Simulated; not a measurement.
Input and command of a calculation (plane waves; scalar-relativistic PAW potentials unless the input names others):

```yaml
crystal:
  lattice:
    - [-3.2761977589, 0.0, 0.0]
    - [-1.6380988795, -2.837270487, 0.0]
    - [-0.3276197759, 0.0, 12.7317695778]
  atoms:
    - { symbol: Mo, position: [0.3083333333, 0.3333333333, 0.25] }
    - { symbol: Mo, position: [0.5916666667, 0.6666666667, 0.75] }
    - { symbol: Se, position: [0.2714857233, 0.3333333333, 0.6184760999] }
    - { symbol: Se, position: [0.6548190567, 0.6666666667, 0.1184760999] }
    - { symbol: Se, position: [0.2451809433, 0.3333333333, 0.8815239001] }
    - { symbol: Se, position: [0.6285142767, 0.6666666667, 0.3815239001] }
basis:
  ecutwfc: 420
kpoints:
  mp_grid: { grid: [9, 9, 2] }
hamiltonian:
  xc: pbe
  dispersion: d3bj
scf:
  occupations: { method: gaussian, width: 0.05 }
  convergence: { dr2_threshold: 0.0001 }
output:
  forces: true
  eigenvalues: true
  stress: true
```

```bash
dft run input.yaml --threads 2 --pin off --max-ram 5120MiB --backend cpu --events-out ev --progress --plain --runs-dir out
```

Abridged log:
```
Warning: scf.convergence.dr2_threshold = 1e-4 eV is looser than this run's default, which is 1e-7 eV or tighter. The error in the forces grows as the threshold's square root, so leave the key out unless less accurate forces are enough
Warning: output.stress: scf.convergence.dr2_threshold = 1e-4 eV is looser than the 6e-10 eV advised for a printed stress (1e-10 eV for each atom of the cell: 6). ...
Pseudopotentials: kind: paw
Pseudopotential: Mo, paw, valence charge 14, recommended cutoff 420 eV (normal)
Pseudopotential: Se, paw, valence charge 16, recommended cutoff 420 eV (normal)
Functional definition: PBE
Crystal: 6 atoms, lattice volume = 118.348 Å³
Basis set: ecut = 420 eV, 2349 PW (Γ), exchange–correlation on 48×48×180 points (8 copies of the dense FFT grid, shifted against one another)
Bands: 56, of which v1, the nominal top of the filled ones, is band 46 counted from 1 (45 counted from 0)
Symmetry: 2 space group operations
Space group: P-1 (ITA 2), of the structure as read, at distance tolerance 4.9e-5 Å
k-points: 82 of 162
Initial density: superposition of atomic densities (neutral atoms: chi_scale 0, normalization atom), corrected by the library's trained network
Initial wavefunctions: pseudopotential atomic-orbital guess
Functional: x = pbe(κ = 0.804, μ = 0.21951497), c = pbe(β = 0.06672455)
SCF iter   1: F=—  HF=-31795.150259 eV  |F-HF|=—  |Δ(HF+E_count)|=         —  Δρ=5.12e-3  dr2=1.73e-2  ethr=1.77e-3  ⟨swp⟩=6.3  Hψ=16217  notcnv=0  defer=5
SCF iter   2: F=—  HF=-31795.158646 eV  |F-HF|=—  |Δ(HF+E_count)|=   8.39e-3  Δρ=2.91e-3  dr2=3.70e-3  ethr=1.88e-5  ⟨swp⟩=2.0  Hψ=6804  notcnv=0  defer=40
SCF iter   3: F=—  HF=-31795.161219 eV  |F-HF|=—  |Δ(HF+E_count)|=   2.57e-3  Δρ=1.60e-3  dr2=1.10e-3  ethr=4.03e-6  ⟨swp⟩=2.4  Hψ=5794  notcnv=0
automatic band count: iteration 3 solves 54 bands in place of 56: the levels show a gap, and the empty bands left out lie too high to hold charge; the band table lists the bands solved (type scf.n_extra_bands for more)
SCF iter   4: F=—  HF=-31795.162489 eV  |F-HF|=—  |Δ(HF+E_count)|=   1.27e-3  Δρ=1.08e-4  dr2=1.12e-5  ethr=1.19e-6  ⟨swp⟩=2.0  Hψ=5852  notcnv=0
SCF iter   5: F=-31795.162498 eV  HF=-31795.162497 eV  |F-HF|=1.19e-6  |Δ(HF+E_count)|=   7.74e-6  Δρ=5.39e-5  dr2=3.24e-6  ethr=1.22e-8  ⟨swp⟩=2.0  Hψ=8026  notcnv=0
SCF iter   6: F=-31795.162499 eV  HF=-31795.162499 eV  |F-HF|=1.87e-7  |Δ(HF+E_count)|=   2.17e-6  Δρ=1.98e-5  dr2=8.28e-7  ethr=3.52e-9  ⟨swp⟩=2.2  Hψ=12987  notcnv=0
SCF 1 converged in 6 iterations: F = -31795.162499 eV  dr2 = 8.28e-7
SCF converged after 6 iterations
Free energy (F): -31795.162499 eV
Harris-Foulkes:  -31795.162499 eV  (|F-HF|=1.87e-7)
Internal energy: -31795.162499 eV  (E = F + TS)
E sigma→0 (E₀):  -31795.162499 eV
Fermi energy:    13.281146 eV
  E_disp       = -2.877339  (pairwise vdW)
--- Forces (eV/Å), atoms counted from 1 ---
  atom   1  Mo     0.02789108    -0.00399262     0.00132525
  atom   2  Mo    -0.02789108     0.00399262    -0.00132525
  atom   3  Se     0.00482418     0.00008416     0.00320735
  atom   4  Se     0.04312414    -0.01389869     0.02935420
  atom   5  Se    -0.04312414     0.01389869    -0.02935420
  atom   6  Se    -0.00482418    -0.00008416    -0.00320735
--- Stress (GPa, compression-positive) ---
        0.053908      -0.065885       0.344737
       -0.065885       0.092687      -0.091034
        0.344738      -0.091034       0.100872
  P = ⅓ Tr σ = 0.0825 GPa (0.825 kbar)
```

Apart from outputs and empty bands, the input differs from a reference run on usual settings in scf.convergence.dr2_threshold: not typed → 0.0001. The reference, at the same geometry (not necessarily relaxed), gave pressure 0.08 GPa, largest force 0.054 eV/Å, gap on the mesh 0.84 eV. This run converged in 6 SCF iterations (reference: 8) with an energy at zero smearing within 0.01 meV/atom of the reference's, pressure 0.08 GPa, largest force 0.054 eV/Å, gap on the mesh 0.84 eV.

The SCF went on to a residual of 8.3e-07 eV, far under the typed threshold, which therefore didn't bind.

Time: 6.7 s on 2 threads of Intel(R) Xeon(R) 6975P-C (Granite Rapids) (shared host), peak memory 0.7 GiB.